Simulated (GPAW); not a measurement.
# HfTe2 (P-3m1) in GPAW: band structure with RPBE

Aim: the band structure of HfTe2 with RPBE.

All numbers are computed with GPAW 26.7.0; they aren't measurements. Logs are shortened: lines on timing, memory, paths and dates and some standing lists are left out, and cuts for length are marked. The log counts tension as positive stress, the text compression.

**1. Starting point**

The structure is trigonal, space group P-3m1 (No. 164). The conventional cell has a = 3.992 Å, b = 3.992 Å, c = 7.032 Å, α = 90.00°, β = 90.00°, γ = 120.00°. Hf (site symmetry -3m) has 6 Te at 2.89 Å as nearest neighbours. Te (site symmetry 3m) has 3 Hf at 2.89 Å as nearest neighbours.

The cell is a database's computed one.

**2. Band structure, RPBE**

File run.py:

```python
from ase.dft.bandgap import bandgap
from ase.io import read, write
from ase.units import GPa
from gpaw import GPAW, PW

atoms = read('POSCAR')

calc = GPAW(mode=PW(600),
            xc='RPBE',
            kpts={'size': (8, 8, 4), 'gamma': True},
            occupations={'name': 'methfessel-paxton', 'order': 0, 'width': 0.01},
            nbands=24,
            convergence={'density': 1e-05, 'energy': 1e-05},
            maxiter=150,
            txt='gpaw.txt')
atoms.calc = calc
energy = atoms.get_potential_energy()
forces = atoms.get_forces()
stress = atoms.get_stress()
calc.write('gs.gpw')
write('result.traj', atoms)
print(f'Energy: {energy:.6f} eV')
print('Forces (eV/A):')
print(forces.round(4))
print('Stress (GPa):', (stress / GPa).round(3))
print('Fermi level:', round(calc.get_fermi_level(), 4), 'eV')
print(f'Gap: {bandgap(calc)[0]:.4f} eV, direct: {bandgap(calc, direct=True)[0]:.4f} eV')

path = atoms.cell.bandpath('GMKGALHA,LM,KH', npoints=80, eps=1e-4)
bs_calc = calc.fixed_density(kpts=path, symmetry='off', nbands=41,
                             convergence={'bands': 'CBM+6.0', 'eigenstates': 1e-6}, txt='bands.txt')
bs = bs_calc.band_structure()
bs.write('bs.json')
print(f'Gap on the path: {bandgap(bs_calc)[0]:.4f} eV')
```

File POSCAR:

```
HfTe2
1.0
    3.9924001523      0.0000000000      0.0000000000
   -1.9962000762      3.4575199540      0.0000000000
    0.0000000000      0.0000000000      7.0323627100
Hf Te
1 2
Direct
    0.0000000000      0.0000000000      0.0000000000
    0.6666666667      0.3333333333      0.7526993500
    0.3333333333      0.6666666667      0.2473006500
```

Potentials or basis: the program's PAW data sets (release 1.2.1) made for this functional, pw.

Launch:

```console
$ OMP_NUM_THREADS=1 python run.py
```

gpaw.txt:

```text
__  _  _
 | _ |_)|_||  |
 |__||  | ||/\| - 26.7.0

Input parameters:
  mode=PW(ecut=600.0),
  convergence={'density': 1e-05, 'energy': 1e-05},
  kpts=MonkhorstPack(size=(8, 8, 4), gamma=True),
  maxiter=150,
  nbands=24,
  occupations=Occupations(name='methfessel-paxton', order=0, width=0.01),
  xc=XC(name='RPBE')

Diagonalizing LCAO Hamiltonian
Converting LCAO to pw mode

             Te

         Te

       Hf

Atoms  # Å, Bohr magnetons
|   | symbol |         x |        y |        z |    initial magnetic moments |
|---|--------|-----------|----------|----------|-----------------------------|
| 0 |     Hf |  0.000000 | 0.000000 | 0.000000 | ( 0.0000,  0.0000,  0.0000) |
| 1 |     Te |  1.996200 | 1.152507 | 5.293255 | ( 0.0000,  0.0000,  0.0000) |
| 2 |     Te | -0.000000 | 2.305013 | 1.739108 | ( 0.0000,  0.0000,  0.0000) |

Unit cell  # Å
| periodic |         x |        y |        z |  lengths |     angles |
|----------|-----------|----------|----------|----------|------------|
|      yes |  3.992400 | 0.000000 | 0.000000 | 3.992400 |  90.000000 |
|      yes | -1.996200 | 3.457520 | 0.000000 | 3.992400 |  90.000000 |
|      yes |  0.000000 | 0.000000 | 7.032363 | 7.032363 | 120.000000 |

Number of symmetries: 12
Symmetry operations  # r_c * U_cc + t_c -> r_c
|    | kind |            matrix            |
|----|------|------------------------------|
|  0 |  σ   |  1, 1, 0,  0,-1, 0,  0, 0, 1 |
|  1 |  S6  |  1, 1, 0, -1, 0, 0,  0, 0,-1 |
|  2 |  E   |  1, 0, 0,  0, 1, 0,  0, 0, 1 |
|  3 |  C2  |  1, 0, 0, -1,-1, 0,  0, 0,-1 |
|  4 |  C2  |  0, 1, 0,  1, 0, 0,  0, 0,-1 |
|  5 |  C3  |  0, 1, 0, -1,-1, 0,  0, 0, 1 |
|  6 |  S6  |  0,-1, 0,  1, 1, 0,  0, 0,-1 |
|  7 |  σ   |  0,-1, 0, -1, 0, 0,  0, 0, 1 |
|  8 |  σ   | -1, 0, 0,  1, 1, 0,  0, 0, 1 |
|  9 |  i   | -1, 0, 0,  0,-1, 0,  0, 0,-1 |
| 10 |  C3  | -1,-1, 0,  1, 0, 0,  0, 0, 1 |
| 11 |  C2  | -1,-1, 0,  0, 1, 0,  0, 0,-1 |

BZ-sampling:
  Number of BZ points: 256
  Number of IBZ points: 35

  Monkhorst-Pack size: [8, 8, 4]
  Monkhorst-Pack shift: [0.0625, 0.0625, 0.125]

K-points  # in reciprocal-cell coordinates
|     |                                coordinates |     weight |
|-----|--------------------------------------------|------------|
|   0 | (  0.00000000,   0.00000000,   0.00000000) | 0.00390625 |
|   1 | (  0.00000000,   0.00000000,   0.25000000) | 0.00781250 |
|   2 | (  0.00000000,   0.00000000,   0.50000000) | 0.00390625 |
|   3 | (  0.12500000,   0.00000000,  -0.25000000) | 0.02343750 |
|   4 | (  0.12500000,   0.00000000,   0.00000000) | 0.02343750 |
|   5 | (  0.12500000,   0.00000000,   0.25000000) | 0.02343750 |
|   6 | (  0.12500000,   0.00000000,   0.50000000) | 0.02343750 |
|   7 | (  0.25000000,  -0.12500000,   0.00000000) | 0.02343750 |
|   8 | (  0.25000000,  -0.12500000,   0.25000000) | 0.04687500 |
|   9 | (  0.25000000,  -0.12500000,   0.50000000) | 0.02343750 |
| ... |                                            |            |
|  34 | (  0.50000000,   0.50000000,   0.50000000) | 0.01171875 |

Plane wave coefficients: 3258
Cutoff: 600.0 eV

Spin-components: 1 (collinear spins)
Bands:           24
Projectors:      16
Spin-degeneracy: 2
Datatype:        complex128

Parallelization:
  kpt:    1
  domain: 1
  band:   1

Density:
  Valence electrons: 24.0
  Components: 1
  Grid points: [24 24 40]
  Charge: 0.0  # |e|

Potential:
  Grid points: [24 24 40]

species:
  Hf:
    name:    Hafnium
    Z:       72.0
    valence: 12
    core:    60
    charge:  0.0  # [|e|]
    compensation charges:
      type: gauss
      rc: 0.41  # [Å]
      lmax: 2
    cutoffs:
      filter: 2.36  # [Å]
      core: 4.02  # [Å]
    projectors
    | kind |    occ | energy [eV] | rcut [Å] |
    |------|--------|-------------|----------|
    |   5s |  2.000 |     -66.835 |    1.397 |
    |   6s |  2.000 |      -5.043 |    1.397 |
    |   5p |  6.000 |     -35.601 |    1.307 |
    |   6p |  0.000 |      -1.407 |    1.307 |
    |   5d |  2.000 |      -2.651 |    1.334 |
    |    d |        |      24.560 |    1.334 |

    Using partial waves for Hf as LCAO basis

  Te:
    name:    Tellurium
    Z:       52.0
    valence: 6
    core:    46
    charge:  0.0  # [|e|]
    compensation charges:
      type: gauss
      rc: 0.36  # [Å]
      lmax: 2
    cutoffs:
      filter: 2.09  # [Å]
      core: 3.17  # [Å]
    projectors
    | kind |    occ | energy [eV] | rcut [Å] |
    |------|--------|-------------|----------|
    |   5s |  2.000 |     -15.026 |    1.180 |
    |   5p |  4.000 |      -5.917 |    1.196 |
    |    s |        |      12.185 |    1.180 |
    |    p |        |      21.294 |    1.196 |
    |    d |        |       0.000 |    1.238 |

    Using partial waves for Te as LCAO basis

Reference energy: -779498.716023  # eV

eigensolver:
  PPCG
  Converge bands: occupied
  niter=2

density mixing:
  MSR1-Mixer
  Pratt-step length: 0.05
  Maximum mixing coefficient: 0.75
  Old densities: 10
  SVD Regularization: 0.005
  Good broyden scale: 1.0
  Trust region scale: 1.0
  Backstep threshold: 4.0
  History deletion threshold: 6.0
  Fourier metric: weight=20.0, sigma=0.015

occupation numbers:
  Methfessel-Paxton:
    width: 0.0100  # eV
    order: 0

poisson solver:
  ecut: 4800.0  # eV

xc functional:
  name: RPBE with 2 nearest neighbor stencil

convergence criteria:
- Maximum integral of absolute [dens]ity change: 1e-05 electrons / valence electron
- Maximum [total energy] change in last 3 cyles: 1e-05 eV / valence electron
- Maximum integral of absolute [eigenst]ate change: 4e-08 eV^2 / valence electron
maximum number of iterations: 150

SCF iterations
|iter     | |      energy | eigst |  dens |
|---------|-|-------------|-------|-------|
|iter:   1| |  -15.572889 | -0.24 |       |
|iter:   2| |  -15.509588 | -2.23 | -1.13 |
|iter:   3| |  -15.352273 | -1.85 | -1.18 |
|iter:   4| |  -15.360184 | -2.72 | -1.60 |
|iter:   5| |  -15.360173 | -3.59 | -1.90 |
|iter:   6| |  -15.358392 | -3.77 | -2.12 |
|iter:   7| |  -15.358427 | -5.25 | -3.07 |
|iter:   8| |  -15.358429c| -6.36 | -3.68 |
|iter:   9| |  -15.358430c| -7.47c| -4.25 |
|iter:  10| |  -15.358430c| -8.06c| -5.07c|

Converged in 10 steps
Energy contributions relative to reference atoms: (reference = -779498.716023)

Energy contributions:
  Kinetic:          27.592420
  Coulomb:         -28.495186
  Zero:             -0.131428
  External:          0.000000
  Xc:              -14.324089
  Entropy:          -0.000293
  Spinorbit:         0.000000
  ----------------------------
  Free energy:     -15.358576
  Extrapolated:    -15.358430

dipole moment: (-7.234846, -12.531121, -25.487455)  # |e|*Ang

Fermi level: 5.959
Eigenvalues  # (at kpt = [0.000, 0.000, 0.000])
| band index |      eig [eV] | occ [0-2] |
|------------|---------------|-----------|
|          0 |       -57.059 |     2.000 |
|        ... |               |           |
|          2 |       -25.828 |     2.000 |
|          3 |       -25.826 |     2.000 |
|          4 |        -6.145 |     2.000 |
|          5 |        -4.873 |     2.000 |
|          6 |         0.975 |     2.000 |
|          7 |         3.676 |     2.000 |
[... 8 lines left out ...]
|         16 |         9.873 |     0.000 |
|         17 |        10.198 |     0.000 |
|        ... |               |           |
|         23 |        16.840 |     0.000 |

No gap
No difference between direct/indirect transitions

Forces  # eV/Ang
|        x |       y |        z |
|----------|---------|----------|
| -0.00000 | 0.00000 |  0.00000 |  # Hf   0
|  0.00000 | 0.00000 | -0.31209 |  # Te   1
| -0.00000 | 0.00000 |  0.31209 |  # Te   2

Stress tensor  # eV/Ang^3
|         x |         y |         z |
|-----------|-----------|-----------|
| -0.011366 | -0.000000 |  0.000000 |
| -0.000000 | -0.011366 |  0.000000 |
|  0.000000 |  0.000000 | -0.019874 |

# Writing to gs.gpw (mode='')
```

It took 2 min on 1 thread of Intel Xeon Platinum 8175M at 2.50GHz (Skylake/Cascade Lake), shared host; peak memory 0.49 GiB.

Results:

```
Free energy             : -15.3586 eV
Pressure                : 2.3 GPa
Largest force           : 0.312 eV/Å
Band gap along the path : none (metal or under the smearing width)
```

Forces in eV/Å, atoms in the order of the input:
```
Hf   0.000  0.000  0.000
Te   0.000  0.000 -0.312
Te   0.000  0.000  0.312
```

Stress tensor (GPa, compression positive):
```
1.82 0.00 0.00
0.00 1.82 0.00
0.00 0.00 3.18
```

Levels at the corners of the path, in eV from the Fermi level:
```tsv
point	band 9	band 10	band 11	band 12	band 13	band 14	band 15	band 16
Γ	-2.28	-0.33	0.20	0.20	0.82	0.83	0.83	3.91
M	-2.68	-2.41	-2.29	-1.38	0.07	2.28	2.31	3.42
K	-3.69	-2.43	-2.43	-2.39	1.36	2.25	2.25	3.45
Γ	-2.28	-0.33	0.20	0.20	0.82	0.83	0.83	3.91
A	-2.25	-2.24	0.07	0.07	0.81	0.81	1.29	4.23
L	-2.65	-2.42	-1.45	-1.16	-0.12	2.28	2.32	3.80
H	-3.86	-2.80	-2.10	-2.10	1.44	1.79	1.79	4.13
A	-2.25	-2.24	0.07	0.07	0.81	0.81	1.29	4.23
L	-2.65	-2.42	-1.45	-1.16	-0.12	2.28	2.32	3.80
M	-2.68	-2.41	-2.29	-1.38	0.07	2.28	2.31	3.42
K	-3.69	-2.43	-2.43	-2.39	1.36	2.25	2.25	3.45
H	-3.86	-2.80	-2.10	-2.10	1.44	1.79	1.79	4.13
```

Caveat: spin-orbit coupling is left out, which moves the levels of the heavy elements; this functional lacks dispersion, which binds the layers, so the pressure and a relaxed spacing across them are unreliable.
